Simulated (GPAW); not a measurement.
Crystal: LuCuS2.

```
Lu Cu S
1.0
     3.82995    0.00000    0.00000
    -1.91498    3.31684    0.00000
     0.00000    0.00000    6.06581
Lu Cu S
1 1 2
Cartesian
  0.0000 2.2112 0.0174
  1.9150 1.1056 2.4122
  0.0000 0.0000 1.6319
  1.9150 1.1056 4.6915
```

The cell comes from a database or a generator and needn't be the stable form of this composition.

- Program: GPAW 26.7.0
- Task: single point
- Functional: PBE
- Potentials or basis: GPAW PAW data sets (gpaw-data 1.2.1)
- Cutoff: 800 eV
- Basis: pw
- k mesh: 8 × 8 × 5
- Occupations: fermi-dirac, width 0.05 eV
- Spin: no spin polarisation

On this cell: pressure 2.4 GPa; largest force 0.086 eV/Å; band gap on the k mesh 1.39 eV, indirect (least direct gap 1.87 eV).

The same run follows on a disturbed copy (atoms moved at random, drawn with an rms of 0.05 Å):

```
Lu Cu S
1.0
     3.82995    0.00000    0.00000
    -1.91498    3.31684    0.00000
     0.00000    0.00000    6.06581
Lu Cu S
1 1 2
Direct
  0.32642 0.66023 0.99832
  0.66999 0.33828 0.40267
  0.01131 0.00705 0.26053
  0.67193 0.34423 0.77184
```

Task: What changes?

Result: The energy moves by +7.5 meV/atom; pressure 3.0 GPa; largest force 0.382 eV/Å; band gap on the k mesh 1.43 eV, indirect (least direct gap 1.93 eV).

Forces on the atoms (eV/Å):
```
Lu   0.131  0.308  0.184
Cu   0.057  0.013 -0.335
S   -0.166 -0.079  0.306
S   -0.022 -0.242 -0.155
```

Stress tensor (GPa, compression positive):
```
 3.18  0.15 -0.09
 0.15  2.29  0.49
-0.09  0.49  3.54
```

Caveats: with these Cu and Au data sets, volumes or pressures lay over 1.5 % or 2 GPa off other programs in two to four cells of ten; one-centre terms of the f shell are cut off; spin-orbit coupling is left out, which moves the levels of the heavy elements; an odd mesh through Γ misses points on the zone boundary, where band edges often lie.

Time and hardware: of two timed runs behind this (PBE single point; inputs of 4 atoms), the shorter took 4.2 min of wall time and the longer 15 min, on one thread of AMD EPYC (Zen 3). The hosts were shared with other jobs.
